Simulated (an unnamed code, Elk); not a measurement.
**SrCd: computed DOS**

```xyz
2
Lattice="4.0356 0.0000 0.0000 0.0000 4.0356 0.0000 0.0000 0.0000 4.0356" Properties=species:S:1:pos:R:3 pbc="T T T"
Sr    2.0178    2.0178    2.0178
Cd    0.0000    0.0000    0.0000
```

The conventional cell has a = 4.036 Å, b = 4.036 Å, c = 4.036 Å, α = 90.00°, β = 90.00°, γ = 90.00°. Sr (atom 1) has 8 Cd at 3.49 Å as nearest neighbours. Cd (atom 2) has 8 Sr at 3.49 Å as nearest neighbours.

Structure from Materials Project entry mp-30496 (possibly hypothetical), not relaxed further.

Method: DFT, PBE, all-electron APW+lo, Dirac cores, scalar-relativistic bands (Elk 11.2.3 with local patches).

Numerical set-up: a Γ-centred 8×8×8 k mesh, Fermi–Dirac smearing of 0.0816 eV, R·Kmax = 8 on the mean sphere radius, lmax = 10, no spin polarisation; local orbitals for empty d or f shells were added to the species files; the unnamed code's LAPW agrees with Elk's plain run of this crystal in finding no gap (where the two part, Elk's levels and gaps are left out).

(1) Which of the resolved shells contributes most within 0.3 eV of the Fermi level?

(2) Tabulate the density of states.

## Answers

(1) Cd p, with 15 % of all states there; Sr d follows with 10 %.

(2) States per eV and cell, averaged over 0.4 eV, from -5.9 to 3.9 eV, with energies (bin centres) from the Fermi level; empty bins are left out. The partial columns, the largest 4 alone, are parts inside the muffin-tin spheres by angular momentum, or the part between the spheres (interstitial), summed over atoms of an element.
```
E (eV)  total  interstitial  Sr d  Cd p  Cd s
  -5.8   0.03          0.02  0.00  0.00  0.01
  -5.4   0.16          0.10  0.00  0.00  0.05
  -5.0   0.30          0.19  0.00  0.00  0.09
  -4.7   0.42          0.26  0.00  0.01  0.13
  -4.3   0.59          0.36  0.00  0.01  0.19
  -3.9   0.92          0.53  0.01  0.01  0.31
  -3.5   1.22          0.68  0.03  0.01  0.44
  -3.1   0.92          0.50  0.04  0.01  0.34
  -2.7   0.39          0.21  0.02  0.01  0.14
  -2.3   0.19          0.11  0.01  0.01  0.06
  -2.0   0.23          0.16  0.01  0.02  0.03
  -1.6   0.40          0.29  0.02  0.05  0.02
  -1.2   0.65          0.46  0.03  0.08  0.02
  -0.8   1.39          0.97  0.10  0.20  0.03
  -0.4   1.85          1.27  0.17  0.27  0.03
   0.0   1.37          0.93  0.14  0.21  0.02
   0.4   1.37          0.92  0.16  0.20  0.02
   0.7   1.26          0.82  0.19  0.17  0.02
   1.1   1.24          0.78  0.27  0.12  0.02
   1.5   1.14          0.70  0.26  0.09  0.04
   1.9   2.19          1.31  0.54  0.14  0.08
   2.3   2.91          1.69  0.80  0.23  0.07
   2.7   2.60          1.47  0.73  0.25  0.04
   3.1   1.66          0.93  0.48  0.15  0.02
   3.4   1.39          0.77  0.46  0.06  0.01
   3.8   2.32          1.22  0.89  0.05  0.01
```

Wall-clock times with 2 atoms in the input: unnamed code, 7.3 s on one thread (processor not recorded). Time covers all that its run computed. Some hosts were shared with other jobs. The unnamed code was a development build.
